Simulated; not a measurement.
**ThAs₂, settings compared**

Run with:

```bash
dft run input.yaml --threads 1 --pin off --max-ram 2560MiB --backend cpu --events-out ev --progress --plain --runs-dir out
```

Input:

```yaml
crystal:
  lattice:
    - [4.122156, 0.0, 0.0]
    - [0.0, 4.122156, 0.0]
    - [0.0, 0.0, 8.650877]
  atoms:
    - { symbol: As, position: [0.0, 0.0, 0.0] }
    - { symbol: As, position: [0.5, 0.5, 0.0] }
    - { symbol: As, position: [0.5, 0.0, 0.64] }
    - { symbol: As, position: [0.0, 0.5, 0.36] }
    - { symbol: Th, position: [0.5, 0.0, 0.28] }
    - { symbol: Th, position: [0.0, 0.5, 0.72] }
  symmetry: { tolerance: 0.0003 }
kpoints:
  mp_grid: { grid: [5, 5, 2], shift: [0, 0, 0] }
magnetization:
  spin_polarized: false
scf:
  occupations: { method: fermi_dirac }
hamiltonian:
  pseudopotentials: { kind: paw }
  xc: pbe
basis:
  ecutwfc: 420
output:
  forces: true
  stress: true
  eigenvalues: true
  write_density: true
  write_potential: true
  elf: true
  volumetric_format: npy
```

Origin of the cell: a database entry, scaled a little.

The smearing width isn't typed, so it takes its default of 0.1 eV.

Output of this run (shortened):

```
Pseudopotentials: kind: paw
Pseudopotential: As, paw, valence charge 15, recommended cutoff 420 eV (normal), As.paw
Pseudopotential: Th, paw, valence charge 12, recommended cutoff 420 eV (normal), Th.paw
Functional definition: PBE
  exchange = pbe_x(kappa = kappa, mu = beta*pi^2/3)
  correlation = pbe_c(beta = beta)
Crystal: 6 atoms, lattice volume = 146.997 Å³
Basis set: ecut = 420 eV, 2853 PW (Γ), exchange–correlation on 60×60×120 points (8 copies of the dense FFT grid, shifted against one another)
Bands: 51, of which v1, the nominal top of the filled ones, is band 42 counted from 1 (41 counted from 0)
Symmetry: 16 space group operations
Space group: P4/nmm (ITA 129), of the structure as read, at distance tolerance 1.6e-3 Å
k-points: 12 of 50
[… 4 lines left out …]
Initial density: superposition of atomic densities (neutral atoms: chi_scale 0, normalization atom), corrected by the library's trained network
Functional: x = pbe(κ = 0.804, μ = 0.219515), c = pbe(β = 0.066725)
SCF iter   1: F=—  HF=-45898.192521 eV  Δρ=5.65e-3  dr2=2.54e-2
SCF iter   2: F=—  HF=-45898.198100 eV  Δρ=3.27e-3  dr2=8.29e-3
SCF iter   3: F=—  HF=-45898.203308 eV  Δρ=3.43e-4  dr2=1.37e-4
SCF iter   4: F=—  HF=-45898.203311 eV  Δρ=1.47e-4  dr2=2.59e-5
SCF iter   5: F=—  HF=-45898.203324 eV  Δρ=6.08e-5  dr2=5.70e-6
SCF iter   6: F=—  HF=-45898.203325 eV  Δρ=1.38e-5  dr2=4.75e-7
SCF iter   7: F=—  HF=-45898.203325 eV  Δρ=5.25e-6  dr2=6.21e-8
SCF iter   8: F=-45898.203325 eV  HF=-45898.203325 eV  Δρ=1.84e-6  dr2=6.19e-9
SCF 1 converged in 8 iterations: F = -45898.203325 eV  dr2 = 6.19e-9
SCF converged after 8 iterations
Free energy (F): -45898.203325 eV
Harris-Foulkes:  -45898.203325 eV  (|F-HF|=8.00e-10)
Internal energy: -45898.109900 eV  (E = F + TS)
E sigma→0 (E₀):  -45898.156613 eV
Entropy (-TS):   -0.093425 eV (-15.571 meV/atom)
Fermi energy:    12.390257 eV
--- Per-component energies (eV) ---
  E_band       = -827.115662
  E_kinetic    = 863.027520
  E_local      = -7559.655181  (includes V_loc(G=0)·N_el)
  E_nonlocal   = -2365.119594
  E_hartree    = 4036.401265
  E_xc         = -1095.587890
  E_vxc        = -673.484952  (∫ρ·V_xc dr)
  E_paw        = -31437.970554  (= ΣΔE_a)
  E_vpaw       = 835.312820  (= ΣTr[D̂ρ^β])
  E_aug_tail   = 0.000033  (compensation charges beyond the density's cutoff)
  E_ewald      = -8339.205499
  E_smearing   = -0.093425  (= −TS)
  Σ components = -45898.203325   (vs F -45898.203325, Δ=0.00e0)
--- Forces (eV/Å), atoms counted from 1 ---
  atom   1  As     0.000000     0.000000     0.000000
  atom   2  As     0.000000     0.000000     0.000000
  atom   3  As     0.000000     0.000000    -0.131703
  atom   4  As     0.000000     0.000000     0.131703
  atom   5  Th     0.000000     0.000000     0.101169
  atom   6  Th     0.000000     0.000000    -0.101169
  max |Σ_I F_I| component: 2.78e-17 eV/Å
--- Stress (GPa, compression-positive) ---
       -0.671738       0.000000       0.000000
        0.000000      -0.671738       0.000000
        0.000000       0.000000      -1.523755
  P = ⅓ Tr σ = -0.9557 GPa (-9.557 kbar)
```

The same input was run again with these changes:

1. `scf.occupations.method` fermi_dirac → tetrahedron; `scf.algorithm` default → density_mixing; `hamiltonian.hubbard` default → { sites: [{ species: Th, l: f, u_eff: 6.0 }], double_counting: fll }
2. `scf.occupations.method` fermi_dirac → tetrahedron_uncorrected; `scf.eigensolver.kind` default → davidson; `basis.precision` default → f64
3. `scf.occupations.method` fermi_dirac → gaussian; `scf.occupations.width` default → 0.2; `basis.ecutrho_ratio` default → 9; `crystal.symmetry` { tolerance: 0.0003 } → { detect: false }
4. `kpoints.mp_grid.grid` [5, 5, 2] → [5, 4, 3]; `scf.max_iter` default → 75

```tsv
run	end	SCF iterations	P (GPa)	max force component (eV/Å)	gap on mesh (eV)	moment (μB)	ΔE(σ→0) (meV/atom)
base	converged	8	-0.96	0.132	none	–	0
1	converged	10	2.19	0.383	none	–	–
2	converged	8	-0.87	0.205	none	–	19.94
3	converged	8	-0.96	0.132	–	–	0.73
4	converged	8	-0.91	0.134	none	–	0.45
```

Energies are compared only where functional, datasets, charge and starting cell are the same.

Caveats of the base run: no spin-orbit coupling, though heavy elements are present; the k mesh is coarse if the cell is a metal.

Run 1: forces and stress under tetrahedra may miss the slope of the energy.
Run 3: wide smearing.
Run 4: the k mesh keeps only part of the crystal's symmetry.

Time of the base run: 9.5 s of wall time on 1 CPU thread(s) of a shared host, from the program's own first density.
